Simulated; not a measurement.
# ³³S NMR of the central transition in BaCu2S2

Cell: a measured structure from the Crystallography Open Database (COD), its atoms then relaxed with PBE in this cell.

Space group Pnma (No. 62); a = 9.2458, b = 4.0389, c = 10.3523 Å.

| site | Wyckoff | site symmetry | x | y | z |
| --- | --- | --- | --- | --- | --- |
| Ba | 4c | .m. | 0.2408 | 0.7500 | 0.6758 |
| Cu5 | 4c | .m. | 0.0564 | 0.7500 | 0.3860 |
| Cu9 | 4c | .m. | 0.5831 | 0.7501 | 0.5441 |
| S13 | 4c | .m. | 0.5200 | 0.2500 | 0.6674 |
| S17 | 4c | .m. | 0.1569 | 0.2500 | 0.4591 |

One atom of each set is listed; the run and its k-mesh use a cell of 20 atoms with edges of 9.25, 10.35, 4.04 Å.

Computed with an electronic-structure code: DFT, PBE, plane waves and PAW, scalar-relativistic, 420 eV cutoff, Γ-centred 3×3×7 k-points, Fermi–Dirac smearing 0.02 eV.

³³S has I = 3/2 and Q = -69.40 mb (Pyykkö 2018); at 16.4 T its Larmor frequency is ν₀ = 53.7 MHz. Only the quadrupole interaction is simulated: positions count from each site's isotropic chemical shift, and shift anisotropy, dipolar and J coupling are left out.

(1) Simulate the second-order pattern (static powder, Gaussian broadening 10 kHz) of site S13 (4 Cu at 2.37–2.46 Å; also 4 Ba at 3.28–3.30 Å).

## Answers

(1) The calculation gives C_Q = 11.8 MHz and η = 0.95, so ν_Q = 5.90 MHz and the centre of gravity lies at -1577 ppm (-84.6 kHz).

| offset (kHz) | height |
| --- | --- |
| -464.3 | 0 |
| -446.0 | 0 |
| -427.6 | 6 |
| -409.2 | 22 |
| -390.8 | 23 |
| -372.4 | 24 |
| -354.0 | 25 |
| -335.6 | 25 |
| -317.2 | 26 |
| -298.8 | 27 |
| -280.4 | 28 |
| -262.0 | 29 |
| -243.6 | 30 |
| -225.2 | 31 |
| -206.9 | 32 |
| -188.5 | 34 |
| -170.1 | 36 |
| -151.7 | 38 |
| -133.3 | 40 |
| -114.9 | 43 |
| -96.5 | 46 |
| -78.1 | 50 |
| -59.7 | 55 |
| -41.3 | 64 |
| -22.9 | 80 |
| -4.5 | 100 |
| 13.9 | 96 |
| 32.2 | 74 |
| 50.6 | 53 |
| 69.0 | 30 |
| 87.4 | 27 |
| 105.8 | 25 |
| 124.2 | 24 |
| 142.6 | 23 |
| 161.0 | 22 |
| 179.4 | 21 |
| 197.8 | 20 |
| 216.2 | 5 |
| 234.6 | 0 |
| 253.0 | 0 |

The run behind this (20 atoms in its input) needed 6.6 min on one thread of Intel Xeon Platinum 8259CL (Skylake/Cascade Lake), with a peak memory of 1.3 GiB. The command was `dft run input.yaml --threads 1 --pin off --max-ram 3072MiB --backend cpu --events-out ev --progress --plain --runs-dir out`. The host was shared, so the time is rough. The program was a development build.
